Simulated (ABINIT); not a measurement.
The system is TlBr.

```
Tl Br
1.0
     3.98000    0.00000    0.00000
     0.00000    3.98000    0.00000
     0.00000    0.00000    3.98000
Tl Br
1 1
Direct
  0.00000 0.00000 0.00000
  0.50000 0.50000 0.50000
```

Base run:

| Property | Result |
| --- | --- |
| Program | ABINIT 10.8.3 (patched build) |
| Functional | WC |
| Potentials or basis | JTH PAW PBE v2.0 |
| Cutoff | 463 eV |
| k mesh | 7 × 7 × 7 |
| Occupations | fermi-dirac, width 0.05 eV |
| Spin | no spin polarisation |

Its results: band gap on the k mesh 2.18 eV, direct.

Question: After a change of settings the same cell gave: band gap on the k mesh 2.39 eV, direct. Which change was it?
A. functional from WC to SOGGA
B. functional from WC to PBEsol; k mesh from 7 × 7 × 7 to 3 × 3 × 3
C. functional from WC to revPBE
D. functional from WC to PBEsol; k mesh from 7 × 7 × 7 to 6 × 6 × 6

Answer: C.

Caveats: spin-orbit coupling is left out, which as a rule narrows the gap of such compounds by several tenths of an eV; an odd mesh through Γ misses points on the zone boundary, where band edges often lie.

Runs at the PBE level aren't shown here.

Cost: 11 timed runs behind this (inputs of 2 atoms) took 10 s to 3.5 min of wall time each (median 46 s), on one thread of Arm Neoverse V1 or Arm Neoverse V2. Among them: PBEsol single point (3 runs), 10 to 26 s each; SOGGA band structure, 56 s. Each time covers all that its run computed. The hosts were shared, so the times are rough.
